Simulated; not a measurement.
## Calculation log, BaTe (Fm-3m) (phonons)

Level of theory: r²SCAN, all-electron LAPW, scalar-relativistic.

The cell comes from a PAW relaxation under the same functional.

Command:

```sh
dft run input.yaml --threads 2 --pin off --max-ram 5120MiB --backend cpu --events-out ev --progress --plain --runs-dir out
```

input.yaml:

```yaml
crystal:
  lattice:
    - [0.0, 3.53121508081, 3.53121508081]
    - [3.53121508081, 0.0, 3.53121508081]
    - [3.53121508081, 3.53121508081, 0.0]
  atoms:
    - { symbol: Ba, position: [0.0, 0.0, 0.0] }
    - { symbol: Te, position: [0.5, 0.5, 0.5] }
kpoints:
  mp_grid: { grid: [6, 6, 6] }
scf:
  occupations: { method: fixed }
hamiltonian:
  xc: r2scan
  pseudopotentials: { kind: all_electron, lapw: { basis_error: 0.001 } }
phonons:
  qmesh: [2, 2, 2]
  qpath:
    path:
      - [0.0, 0.0, 0.0]
      - [0.5, 0.0, 0.5]
      - [0.625, 0.25, 0.625]
      - [0.375, 0.375, 0.75]
      - [0.0, 0.0, 0.0]
      - [0.5, 0.5, 0.5]
      - [0.5, 0.25, 0.75]
      - [0.5, 0.0, 0.5]
    npoints: 6
  temperatures: { t_min: 0, t_max: 1000, t_step: 100 }
```

Output:

```
Warning: RAYON_NUM_THREADS=2 ignored (pool sized by the plan → 2); use --threads N
LAPW: plane waves up to 5.940 Å⁻¹, error target 1.0e-3 eV per atom; small_component_spin mean_spin; Te in spheres of 1.737 Å, 24 of its electrons in bands, Dirac shells []; Ba in spheres of 1.688 Å, 28 of its electrons in bands, ...
Engine: dft, x86_64-unknown-linux-gnu
Pseudopotentials: kind: all_electron
Pseudopotential: Ba, LAPW, valence charge 28, lapw/all_electron/scalar/gaussian/Ba, Koelling and Harmon's equation, gaussian nucleus
Pseudopotential: Te, LAPW, valence charge 24, lapw/all_electron/scalar/gaussian/Te, Koelling and Harmon's equation, gaussian nucleus
Functional definition: r2SCAN
  parameter k0 = 0.174
  parameter k1 = 0.065
  parameter a1 = 4.9479
  exchange = r2scan_x(k0 = k0, k1 = k1, a1 = a1)
  correlation = r2scan_c
davidson cushion auto → on  (no smearing: the cushion is to keep the highest requested band from converging to the state above it; pin scf.eigensolver.cushion to override)
Crystal: 4 atoms, lattice volume = 176.130 Å³
Basis set: ecut = 134.4109229673251 eV, 633 PW (Γ), FFT grids on a1, a2, −a1+a2+a3, exchange–correlation at level 3
Bands: 63, of which v1, the nominal top of the filled ones, is band 52 counted from 1 (51 counted from 0)
Symmetry: 32 space group operations
k-points: 20 of 108
Non-local potential: Ba, projectors of the file, none
Non-local potential: Te, projectors of the file, none
Initial density: superposition of atomic densities (chi_scale 0.1, normalization cell, long waves kept (reshape's long-wave potential 0.00 eV rms))
Initial wavefunctions: plane waves of lowest kinetic energy (no species holds an atomic orbital)
Functional: x = r2scan, c = r2scan; τ floored in thin density (d = 2e-4 eV/Å³)
iter 1 solved again at ethr=1.15e-3 eV; its pass at ethr=1.00e-1 eV (dr2=1.19e0 eV) is discarded
[... 82 lines left out ...]
SCF 7 converged in 7 iterations: F = -812628.620370 eV  dr2 = 1.21e-10
SCF converged after 2 iterations
Free energy (F): -812628.620511 eV
Harris-Foulkes:  -812628.620511 eV  (|F-HF|=2.10e-9)
Internal energy: -812628.620511 eV  (E = F + TS)
E sigma→0 (E₀):  -812628.620511 eV
Fermi energy:    7.994703 eV
--- Per-component energies (eV) ---
  E_band       = -6947.536412
  E_kinetic    = 862314.504403
  E_xc         = -20482.777495
  E_electrostatic = -1654460.347419  (all electrons and nuclei)
  E_smearing   = -0.000000  (= −TS)
  E_closure    = 0.000000  (closes the sum)
  Σ components = -812628.620511   (vs F -812628.620511, Δ=0.00e0)
  Basis errors (estimates in eV, not in F): energy 7.3e-4 per atom: plane waves 6.9e-4 (5.1e-4 summed), levels above the bands 0.0e0, relativity 2.8e-7, radial functions 4.2e-5, core shells 3.5e-12; eigenvalues (radial functions ...
--- Forces (eV/Å), atoms counted from 1 ---
  atom   1  Ba     0.00000000    -0.00000000    -0.00000000
  atom   2  Te    -0.00000000    -0.00000000     0.00000000
  atom   3  Ba     0.00000000     0.00000000     0.00000000
  atom   4  Te    -0.00000000     0.00000000     0.00000000
  max |Σ_I F_I| component: 1.14e-29 eV/Å
--- Phonons: 4 displaced members + 2 references (amplitude of the first 0.01 Å, Σ member SCF iterations 27) ---
  ASR residual: 8.558e-4 → 0.000e0 eV/Å²; symmetrization residual: 3.346e-4 eV/Å²
  largest component of a force at the reference: 7.1e-30 eV/Å
  ASR residual per site (eV/Å²): 8.56e-4 8.73e-5
  Γ frequencies (cm⁻¹): 0.00 0.00 0.00 93.43 93.43 93.43
--- Phonons (by wavevector): 3 wavevectors in 2 supercells ---
  supercell 1 (2 cells, vectors [1, 0, 0], [0, 1, -1], [0, 0, 2] in multiples of the cell's): 2 displaced members by 0.01 Å; free energy -812628.620511 eV; taken off its force constants: by the sum rule 8.6e-4, by the ...
  symmetry images taken by strict's conditions (phonons.symmetry_images: auto; settled by no image being taken that strict refuses)
  supercell 2 (2 cells, vectors [1, 0, 0], [0, 1, 0], [0, 0, 2] in multiples of the cell's): 2 displaced members by 0.01 Å; free energy -812628.620510 eV; taken off its force constants: by the sum rule 4.7e-4, by the ...
  symmetry images taken by strict's conditions (phonons.symmetry_images: auto; settled by no image being taken that strict refuses)
  q = [0.0000, 0.0000, 0.0000] (star 1, supercell 1; hermiticity 2.93e-50, symmetrization 6.09e-5): -0.00 -0.00 0.00 93.43 93.43 93.43
  q = [0.0000, 0.0000, -0.5000] (star 4, supercell 2; hermiticity 8.77e-17, symmetrization 7.49e-16): 69.57 69.57 79.03 79.03 99.11 113.75
  q = [0.0000, -0.5000, -0.5000] (star 3, supercell 1; hermiticity 1.65e-16, symmetrization 3.80e-16): 42.63 42.63 67.77 96.15 96.15 100.32
  joined force constants: q→R imaginary residual 3.32e-17
  density of states and harmonic sums: on the 16×16×16 q-mesh, interpolated from the force constants of a 2×2×2 supercell (no non-analytic term)
  largest difference from the sums on the solved wave vectors: F 9.00e-2 eV, S 1.22e-4 and C_V 3.23e-5 eV/K
```

The calculation finished and met its thresholds.

**Zone-centre phonons**

Harmonic phonons of a crystal by Kohn-Sham DFT at the given cell, standard atomic masses, acoustic sum rule imposed; negative wavenumbers are unstable modes; optical zone-centre levels upwards with Mulliken labels, activity, and the element with most of the kinetic energy.

```json
{"Point group": "m-3m"}
```

```tsv
number	phonon wavenumber (cm⁻¹)	label	infrared	raman	lead element
1	93.4	T1u	yes	no	Te
```

### Harmonic thermodynamics

Sums over wave vectors interpolated from the q mesh.

```
Zero point energy : 14.61 meV/atom
```

```tsv
temperature (K)	phonon heat capacity (k_B/atom)	phonon entropy (k_B/atom)	phonon free energy (meV/atom)
100	2.685	2.92	3.54
200	2.916	4.878	-30.91
300	2.962	6.071	-78.42
400	2.978	6.926	-134.6
500	2.986	7.591	-197.2
600	2.99	8.136	-265.1
700	2.993	8.597	-337.2
800	2.994	8.997	-413.1
900	2.995	9.35	-492.2
1000	2.996	9.665	-574.1
```

Phonons on the q mesh:

One row a degenerate set, branches counted upwards.

```
Unstable phonons : no
```

```csv
point,q a (r.l.u.),q b (r.l.u.),q c (r.l.u.),branch,phonon wavenumber (cm⁻¹),degeneracy
Gamma,0,0,0,4,93.4,3
L,0.5,0,0,1,69.6,2
L,0.5,0,0,3,79,2
L,0.5,0,0,5,99.1,1
L,0.5,0,0,6,113.8,1
X,0.5,0.5,0,1,42.6,2
X,0.5,0.5,0,3,67.8,1
X,0.5,0.5,0,4,96.2,2
X,0.5,0.5,0,6,100.3,1
```

Limits of these numbers: no LO-TO term at the zone centre; no LO-TO term in the interpolation; coarse q mesh.

It took 120 s on 2 threads of Intel(R) Xeon(R) Platinum 8488C (Sapphire Rapids), with other jobs on the host, peak memory 0.67 GiB.
